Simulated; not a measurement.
**What is wrong with this input? (Pd3Au)**

Someone meant to compute Pd3Au with PBE, plane waves and PAW and wrote this input.

```yaml
crystal:
  lattice:
    - [3.96767809, 0.0, 0.0]
    - [0.0, 3.96767809, 0.0]
    - [0.0, 0.0, 3.96767809]
  atoms:
    - { symbol: Pd, position: [0.5, 0.5, 0.0], spin: 2.0 }
    - { symbol: Pd, position: [0.5, 0.0, 0.5] }
    - { symbol: Pd, position: [0.0, 0.5, 0.5] }
    - { symbol: Au, position: [0.0, 0.0, 0.0] }
basis:
  ecutwfc: 420
kpoints:
  mp_grid: { grid: [10, 10, 10] }
hamiltonian:
  xc: pbe
scf:
  occupations: { method: gaussian, width: 0.1 }
output:
  forces: true
  stress: true
  eigenvalues: true
  populations: true
magnetization:
  spin_polarized: false
```

From the log:

```text
Error: inconsistent input (magnetization.spin_polarized): false but per-atom `spin:`, `per_species`, `initial_magnetization`, `magnetic_field`, or `spin_locking` is set
```

**Question.** Why did this happen?

**Answer.** The fault is starting moments without spin polarisation. Moments need two spin channels. The cure is the moments removed, as this run is meant to be without spin (a magnetic crystal would need spin polarisation switched on instead).

Mended input, as a difference:

```diff
 crystal:
   atoms:
-    - { symbol: Pd, position: [0.5, 0.5, 0.0], spin: 2.0 }
+    - { symbol: Pd, position: [0.5, 0.5, 0.0] }
-magnetization:
-  spin_polarized: false
```

Result of the mended run: a pressure of 3.56 GPa, no gap.